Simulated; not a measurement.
**B2Ru under compression: one row to predict**

It was relaxed at this level from a cell as deposited in COD.

These are results of an electronic-structure code, DFT PBE, scalar-relativistic, plane waves, PAW, not measurements. Cutoff 420 eV, Γ-centred 14×8×10 mesh (6-atom cell), Gaussian smearing of 0.10 eV, no spin polarisation.

```
B Ru
1.0
     2.87523    0.00000    0.00000
     0.00000    4.65396    0.00000
     0.00000    0.00000    4.05154
B Ru
4 2
Direct
  0.00000 0.80429 0.36373
  0.00000 0.19571 0.36373
  0.50000 0.30429 0.63627
  0.50000 0.69571 0.63627
  0.00000 0.00000 0.84807
  0.50000 0.50000 0.15193
```

The cell was set to several volumes, with shape and atoms relaxed at each where symmetry leaves them free. Pressure is positive in compression, and energies count from the lowest row. No row has a gap on its mesh.

| row | V (Å³/atom) | P (GPa) | ΔE (meV/atom) |
| --- | --- | --- | --- |
| 1 | 7.951 | 47.23 | 143.0 |
| 2 | 8.223 | ? | ? |
| 3 | 8.494 | 19.92 | 31.9 |
| 4 | 8.765 | 9.18 | 7.6 |
| 5 | 9.036 | 0.01 | 0.0 |
| 6 | 9.307 | -7.83 | 6.8 |
| 7 | 9.578 | -14.50 | 25.8 |
| 8 | 9.939 | -21.86 | 67.1 |

Question: Find B = −V·ΔP/ΔV from rows 4 and 6 and from rows 1 and 3, and from the two its slope B′ and its value B0 at zero pressure.

Answer: Rows 4 and 6 give −(8.765 + 9.307)/2 × (-7.83 − (9.18))/(9.307 − 8.765) = 283.6 GPa at a mean pressure of 0.67 GPa. Rows 1 and 3 give −(7.951 + 8.494)/2 × (19.92 − (47.23))/(8.494 − 7.951) = 413.5 GPa at a mean pressure of 33.58 GPa. So B′ = (413.5 − 283.6)/(33.58 − (0.67)) = 3.95 and B0 = 283.6 − 3.95 × (0.67) = 281.0 GPa. A third-order Birch–Murnaghan fit to all the energies gives B0 = 281.5 GPa and B′ = 4.2.

Question: Estimate the pressure and energy of row 2.

Answer: From row 5, V0 = 9.036 × (1 + (0.01)/281.0) = 9.036 Å³/atom. Murnaghan's form P = (B0/B′)·[(V0/V)^B′ − 1] gives (281.0/3.95) × [(9.036/8.223)^3.95 − 1] = 32.10 GPa; the computed pressure is 32.50 GPa, so the estimate is off by -0.40 GPa. The work of compression from row 3, with the mean of the two pressures, gives ΔE = 31.9 + (32.10 + 19.92)/2 × (8.494 − 8.223)/160.2 × 1000 = 75.9 meV/atom (1 eV/Å³ = 160.2 GPa); the computed value is 76.0 meV/atom.

All volumes keep the k mesh of the relaxed cell. Symmetry constrained the relaxation, so the result can be a saddle point.

Wall time of the runs with 6 atoms in the input, where recorded: PBE cell relaxation, 2.7 min; PBE fixed-volume relaxation (7 runs), 2.7 to 4.5 min each. They ran on one thread of Intel Xeon at 2.5 GHz (Skylake/Cascade Lake). Launch command: `dft run input.yaml --threads 1 --pin off --max-ram 2560MiB --backend cpu --events-out ev --progress --plain --runs-dir out`. Each time covers all that its run computed. The hosts were shared, and the program was a development build.
